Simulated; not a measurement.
MoS2: the effect of functional

MoS2, a slab with vacuum:

```
Mo S
1.0
     3.14109    0.00000    0.00000
    -1.57055    2.72027    0.00000
     0.00000    0.00000   17.10032
Mo S
1 2
Direct
  0.00000 0.00000 0.00000
  0.33333 0.66667 0.91051
  0.33333 0.66667 0.08949
```

The cell isn't the ideal one: volume scaled by 0.96.

Alike in all runs:

```yaml
Program: an electronic-structure code
Task: single point
Potentials_or_basis: all-electron LAPW, scalar-relativistic
Cutoff: 249 eV (chosen from the basis error)
Basis_error_allowed: 0.002 eV/atom
k_mesh: 10 × 10 × 2
Occupations: fermi-dirac, width 0.05 eV
Spin: no spin polarisation
```

```tsv
functional	gap on the mesh (eV)	largest force (eV/Å)
LDA	1.84	0.31
PBEsol	?	?
r2SCAN	1.94	0.75
```

Question: What does the run with functional PBEsol give?

Answer: gap on the mesh 1.85 eV; largest force 0.56 eV/Å.

A k mesh can miss the band edges.

Run times: 3 timed runs behind this (inputs of 3 atoms) took 27 to 32 s of wall time each, on 2 threads of Arm Neoverse V1 or Arm Neoverse V2. The hosts were shared, and the program was a development build.
